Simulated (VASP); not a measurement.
# NbH2 (Fm-3m) in VASP: single point with PBE

Aim: the single point of NbH2 with PBE.

Program: VASP 6.6.1. These are calculated values, not measurements. Logs are shortened: lines on timing, memory, paths and dates and some standing lists are left out, and cuts for length are marked.

**1. The crystal as given**

Symmetry: Fm-3m, No. 225, cubic system. The conventional cell has a = 4.563 Å, b = 4.563 Å, c = 4.563 Å, α = 90.00°, β = 90.00°, γ = 90.00°. Around Nb (site symmetry m-3m) lie 8 H at 1.98 Å. Around H (site symmetry -43m) lie 4 Nb at 1.98 Å.

**2. Single point, PBE**

The input, INCAR:

```
SYSTEM = NbH2
PREC = Accurate
ENCUT = 520
EDIFF = 1E-6
ISMEAR = 0
SIGMA = 0.1
LREAL = .False.
LASPH = .True.
NELM = 100
ALGO = Fast
ISIF = 2
LWAVE = .False.
LCHARG = .True.
GGA = PE
LELF = .True.
LVHAR = .True.
NBANDS = 14
```

The input, KPOINTS:

```
Automatic mesh
0
Gamma
  6 6 6
  0 0 0
```

The input, POSCAR:

```
NbH2
1.0
    0.0000000000      2.2815000000      2.2815000000
    2.2815000000      0.0000000000      2.2815000000
    2.2815000000      2.2815000000      0.0000000000
Nb H
1 2
Direct
    0.0000000000      0.0000000000      0.0000000000
    0.2500000000      0.2500000000      0.2500000000
    0.7500000000      0.7500000000      0.7500000000
```

Potentials or basis: VASP PAW PBE potentials, release 64 (Nb_sv, H).

Launch:

```console
$ cat potpaw_PBE.64/Nb_sv/POTCAR potpaw_PBE.64/H/POTCAR > POTCAR
$ mpirun -np 1 vasp_std > vasp.out
```

OUTCAR:

```text
SYSTEM = NbH2
   PREC = Accurate
   ENCUT = 520
   EDIFF = 1E-6
   ISMEAR = 0
   LREAL = .False.
   LASPH = .True.
   NELM = 100
   ISIF = 2
   GGA = PE

 ion  position               nearest neighbor table
   1  0.000  0.000  0.000-
   2  0.250  0.250  0.250-
   3  0.750  0.750  0.750-

  LATTYP: Found a face centered cubic cell.
 ALAT       =     4.5630000000

  Lattice vectors:

 A1 = (   0.0000000000,   2.2815000000,   2.2815000000)
 A2 = (   2.2815000000,   0.0000000000,   2.2815000000)
 A3 = (   2.2815000000,   2.2815000000,   0.0000000000)

Analysis of symmetry for initial positions (statically):
=====================================================================
 Subroutine PRICEL returns:
 Original cell was already a primitive cell.

 Routine SETGRP: Setting up the symmetry group for a
 face centered cubic supercell.

 Subroutine GETGRP returns: Found 48 space group operations
 (whereof 48 operations were pure point group operations)
 out of a pool of 48 trial point group operations.

The static configuration has the point symmetry O_h .

Analysis of symmetry for dynamics (positions and initial velocities):
=====================================================================
 Subroutine PRICEL returns:
 Original cell was already a primitive cell.

 Routine SETGRP: Setting up the symmetry group for a
 face centered cubic supercell.

 Subroutine GETGRP returns: Found 48 space group operations
 (whereof 48 operations were pure point group operations)
 out of a pool of 48 trial point group operations.

The dynamic configuration has the point symmetry O_h .

 Subroutine INISYM returns: Found 48 space group operations
 (whereof 48 operations are pure point group operations),
 and found     1 'primitive' translations

----------------------------------------------------------------------------------------

                                     Primitive cell

  volume of cell :      23.7515

  direct lattice vectors                    reciprocal lattice vectors
     0.000000000  2.281500000  2.281500000    -0.219154065  0.219154065  0.219154065
     2.281500000  0.000000000  2.281500000     0.219154065 -0.219154065  0.219154065
     2.281500000  2.281500000  0.000000000     0.219154065  0.219154065 -0.219154065

  length of vectors
     3.226528243  3.226528243  3.226528243     0.379585976  0.379585976  0.379585976

  position of ions in fractional coordinates (direct lattice)
     0.000000000  0.000000000  0.000000000
     0.250000000  0.250000000  0.250000000
     0.750000000  0.750000000  0.750000000

  ion indices of the primitive-cell ions
   primitive index   ion index
                 1           1
                 2           2
                 3           3

----------------------------------------------------------------------------------------

 KPOINTS: Automatic mesh

Automatic generation of k-mesh.
 Grid dimensions read from file:
 generate k-points for:    6    6    6

 Generating k-lattice:

  Cartesian coordinates                     Fractional coordinates (reciprocal lattice)
    -0.036525678  0.036525678  0.036525678     0.166666667  0.000000000  0.000000000
     0.036525678 -0.036525678  0.036525678     0.000000000  0.166666667  0.000000000
     0.036525678  0.036525678 -0.036525678     0.000000000  0.000000000  0.166666667

  Length of vectors
     0.063264329  0.063264329  0.063264329

  Shift w.r.t. Gamma in fractional coordinates (k-lattice)
     0.000000000  0.000000000  0.000000000

 Subroutine IBZKPT returns following result:
 ===========================================

 Found     16 irreducible k-points:

 Following reciprocal coordinates:
            Coordinates               Weight
  0.000000  0.000000  0.000000      1.000000
  0.166667  0.000000  0.000000      8.000000
  0.333333  0.000000  0.000000      8.000000
  0.500000  0.000000  0.000000      4.000000
  0.166667  0.166667  0.000000      6.000000
  0.333333  0.166667  0.000000     24.000000
[... 8 lines left out ...]
 -0.333333  0.333333  0.166667     24.000000
 -0.333333  0.500000  0.166667     12.000000
   k-points           NKPTS =     16   k-points in BZ     NKDIM =     16   number of bands    NBANDS=     14
   number of dos      NEDOS =    301   number of ions     NIONS =      3
   total plane-waves  NPLWV =  13824
   dimension x,y,z NGX =    24 NGY =   24 NGZ =   24
   dimension x,y,z NGXF=    48 NGYF=   48 NGZF=   48
   ions per type =               1   2
   NGX,Y,Z   is equivalent  to a cutoff of  12.37, 12.37, 12.37 a.u.
   NGXF,Y,Z  is equivalent  to a cutoff of  24.73, 24.73, 24.73 a.u.
 SYSTEM =  NbH2
   PREC   = accura    normal or accurate (medium, high low for compatibility)
   ISTART =      0    job   : 0-new  1-cont  2-samecut
   ICHARG =      2    charge: 1-file 2-atom 10-const
   ISPIN  =      1    spin polarized calculation?
   LNONCOLLINEAR =      F non collinear calculations
   LSORBIT =      F    spin-orbit coupling
   LASPH  =      T    aspherical Exc in radial PAW
   ENCUT  =  520.0 eV  38.22 Ry    6.18 a.u.   6.00  6.00  6.00*2*pi/ulx,y,z
   NELM   =    100;   NELMIN=  2; NELMDL= -5     # of ELM steps
   EDIFF  = 0.1E-05   stopping-criterion for ELM
   LREAL  =      F    real-space projection
   EDIFFG = 0.1E-04   stopping-criterion for IOM
   NSW    =      0    number of steps for IOM
   IBRION =     -1    ionic relax: 0-MD 1-quasi-New 2-CG
   NFREE  =      0    steps in history (QN), initial steepest desc. (CG)
   ISIF   =      2    stress and relaxation
   ISYM   =      2    0-nonsym 1-usesym 2-fastsym
   POTIM  = 0.5000    time-step for ionic-motion
   TEBEG  =    0.0;   TEEND  =   0.0 temperature during run
   PSTRESS=    0.0 pullay stress
   NELECT =      15.0000    total number of electrons
   NUPDOWN=      -1.0000    fix difference up-down
   EMIN   =  10.00;   EMAX   =-10.00  energy-range for DOS
   EFERMI =   0.00;   METHOD = LEGACY
   ISMEAR =     0;   SIGMA  =   0.10  broadening in eV -4-tet -1-fermi 0-gaus
   EFERMI_NEDOS =   21; number of points for ismear=-14 and -15
   IALGO  =     68    algorithm
   IMIX   =      4    mixing-type and parameters
     AMIX     =   0.40;   BMIX     =  1.00
     AMIX_MAG =   1.60;   BMIX_MAG =  1.00
  volume/ion in A,a.u.               =       7.92        53.43
  Fermi-wavevector in a.u.,A,eV,Ry     =   1.404564  2.654241 26.841563  1.972799
  Thomas-Fermi vector in A             =   2.527113
   LORBIT       =      0    0 simple, 1 ext, 2 COOP (PROOUT), +10 PAW based schemes
   GGA     = PE    functional components
   LHFCALC =     F    Hartree Fock is set to
   AEXX    =    0.0000 exact exchange contribution
   IVDW    =     0    specifies the selected vdW correction
   LEPSILON=     F    determine dielectric tensor
   LRPA    =     F    only Hartree local field effects (RPA)
 non-spin polarized calculation
 RMM-DIIS sequential band-by-band and
 Gauss-broadening in eV      SIGMA  =   0.10
  energy-cutoff  :      520.00
  volume of cell :       23.75
 maximum number of plane-waves:       650
   NGX = 11   NGY = 11   NGZ = 11

 number of electron      15.0000000 magnetization

 Free energy of the ion-electron system (eV)
  ---------------------------------------------------
  ext. energy  EPLUGINS =         0.00000000
  ---------------------------------------------------
  free energy    TOTEN  =       -17.75951472 eV

  energy without entropy =      -17.75546675  energy(sigma->0) =      -17.75749074

 E-fermi :   9.7254     XC(G=0): -12.0193

 val. band max:        9.6558082507   @ k =   0.3333   0.1667   0.0000
 cond. band min:      10.0000459733   @ k =   0.1667   0.1667   0.0000
 fundamental gap:      0.3442377226
 Fermi energy:         9.7254275082

 k-point     1 :       0.0000    0.0000    0.0000
  band No.  band energies     occupation
      1     -45.4718      2.00000
      2     -21.2410      2.00000
      3     -21.2410      2.00000
      4     -21.2410      2.00000
      5      -0.7291      2.00000
      6       8.6288      2.00000
      7       8.6288      2.00000
      8       8.6288      2.00000
      9       8.7511      2.00000
     10      11.2226      0.00000
     11      11.2226      0.00000
     12      22.1583      0.00000
     13      23.3377      0.00000
     14      23.3377      0.00000

 k-point     2 :       0.1667    0.0000    0.0000
  band No.  band energies     occupation
      1     -45.4509      2.00000
      2     -21.4175      2.00000
      3     -21.2626      2.00000
      4     -21.2626      2.00000
      5      -0.0205      2.00000
      6       5.8026      2.00000
      7       8.9385      2.00000
      8       8.9385      2.00000
      9      11.0291      0.00000
     10      11.0291      0.00000
     11      12.4406      0.00000
     12      19.2590      0.00000
     13      24.7416      0.00000
     14      24.7919      0.00000

 k-point     3 :       0.3333    0.0000    0.0000
  band No.  band energies     occupation
      1     -45.4087      2.00000
      2     -21.7561      2.00000
      3     -21.3053      2.00000
      4     -21.3053      2.00000
      5       1.2794      2.00000
      6       4.6069      2.00000
      7       8.9709      2.00000
      8       8.9709      2.00000
      9      11.6959      0.00000
     10      11.6959      0.00000
     11      14.9123      0.00000
     12      17.7246      0.00000
     13      21.3692      0.00000
     14      24.4290      0.00000
[... 188 lines left out ...]
 k-point    15 :      -0.3333    0.3333    0.1667
  band No.  band energies     occupation
      1     -45.3666      2.00000
      2     -21.7676      2.00000
      3     -21.6007      2.00000
      4     -21.4164      2.00000
      5       2.9748      2.00000
      6       3.8389      2.00000
      7       7.1870      2.00000
      8      10.2150      0.00000
      9      12.1141      0.00000
     10      14.1477      0.00000
     11      15.1880      0.00000
     12      17.6151      0.00000
     13      19.2287      0.00000
     14      22.0631      0.00000

 k-point    16 :      -0.3333    0.5000    0.1667
  band No.  band energies     occupation
      1     -45.3597      2.00000
      2     -21.7973      2.00000
      3     -21.5792      2.00000
      4     -21.4724      2.00000
      5       2.9568      2.00000
      6       4.1580      2.00000
      7       6.4302      2.00000
      8      10.9699      0.00000
      9      12.8311      0.00000
     10      13.8362      0.00000
     11      15.8278      0.00000
     12      16.4702      0.00000
     13      19.4650      0.00000
     14      21.6936      0.00000

------------------------ aborting loop because EDIFF is reached ----------------------------------------

  FORCE on cell =-STRESS in cart. coord.  units (eV):
  Direction    XX          YY          ZZ          XY          YZ          ZX
  --------------------------------------------------------------------------------------
  -------------------------------------------------------------------------------------
  Total       -0.1630487     -0.1630487     -0.1630487      0.0000000      0.0000000     -0.0000000
  in kB      -10.9985796    -10.9985796    -10.9985796      0.0000000      0.0000000     -0.0000000
  external PRESSURE =     -10.9985796 kB  Pullay stress =       0.0000000 kB

 VOLUME and BASIS-vectors are now :
 -----------------------------------------------------------------------------
  energy-cutoff  :      520.00
  volume of cell :       23.75
      direct lattice vectors                 reciprocal lattice vectors
     0.000000000  2.281500000  2.281500000    -0.219154065  0.219154065  0.219154065
     2.281500000  0.000000000  2.281500000     0.219154065 -0.219154065  0.219154065
     2.281500000  2.281500000  0.000000000     0.219154065  0.219154065 -0.219154065

 POSITION                                       TOTAL-FORCE (eV/Angst)
 -----------------------------------------------------------------------------------
      0.00000      0.00000      0.00000        -0.000000     -0.000000     -0.000000
      1.14075      1.14075      1.14075        -0.000000      0.000000     -0.000000
      3.42225      3.42225      3.42225         0.000000      0.000000      0.000000
 -----------------------------------------------------------------------------------
    total drift:                               -0.000000      0.000000      0.000000

  FREE ENERGIE OF THE ION-ELECTRON SYSTEM (eV)
  ---------------------------------------------------
  free  energy   TOTEN  =       -17.7595147248 eV

  energy  without entropy=      -17.7554667500  energy(sigma->0) =      -17.75749074
```

Wall time 8.1 s (1 thread of Intel Xeon Platinum 8259CL at 2.50GHz (Skylake/Cascade Lake), shared host); peak memory 0.14 GiB.

Results:

| Item | Value |
| --- | --- |
| Free energy | -17.7595 eV |
| Pressure | -1.1 GPa |
| Band gap on the k mesh | none (metal or under the smearing width) |

Levels at points of the mesh, in eV from the Fermi level:
| k point | band 6 | band 7 | band 8 | band 9 | band 10 | band 11 |
| --- | --- | --- | --- | --- | --- | --- |
| (0.00, 0.00, 0.00) | -1.10 | -1.10 | -1.10 | -0.97 | 1.50 | 1.50 |
| (0.50, 0.00, 0.00) | -4.75 | -0.95 | -0.95 | 2.86 | 2.86 | 5.32 |
| (0.50, 0.50, 0.00) | -4.83 | -4.08 | 3.03 | 3.10 | 3.10 | 7.37 |

Caveat: the k mesh is coarse (spacing up to 0.40 Å⁻¹), so the values aren't converged.
